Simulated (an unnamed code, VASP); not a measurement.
## CdO (Monteponite): VASP beside the unnamed code

```xyz
2
Lattice="0.0000 2.3495 2.3495 2.3495 0.0000 2.3495 2.3495 2.3495 0.0000" Properties=species:S:1:pos:R:3 pbc="T T T"
Cd    0.0000    0.0000    0.0000
O     2.3495    2.3495    2.3495
```

Alike in both runs: task single point; functional PBE; k mesh 10 × 10 × 10; occupations gaussian, width 0.013 eV; no spin polarisation.

|  | VASP | unnamed code |
| --- | --- | --- |
| version | VASP 6.6.1 | unnamed code |
| potentials or method | VASP PAW PBE potentials, release 64 (Cd, O) | unnamed-code PAW |
| plane-wave cutoff (eV) | 520 | 420 |
| valence electrons in the cell | 18 | 26 |

|  | VASP | unnamed code | unnamed code less VASP |
| --- | --- | --- | --- |
| gap on the k mesh at the Fermi level (eV) | none | none | - |
| pressure (GPa) | 7.6 | 6.1 | -1.52 |

A gap of «none» marks a metal or a gap that the smearing closes. The functional is the same, so the differences come from potentials, cutoffs and numerics. The two sets of potentials don't hold the same shells in valence.

Caveats: this crystal is a semiconductor, whose small gap the functional closes, so the metal is an error of the method; the pressure holds a Pulay correction of +0.5 GPa for the finite cutoff (unnamed code).

Run times:

- unnamed code: 0.75 s of wall time on 2 threads of an Arm Neoverse V1, started by `dft run input.yaml --threads 2 --pin off --max-ram 5632MiB --backend cpu --events-out ev --progress --plain --runs-dir out`.

Each time is that of a single run on a host shared with other jobs, which can slow it. A run may also have computed things that aren't shown. The unnamed code was a development build. These times show the scale of the cost.
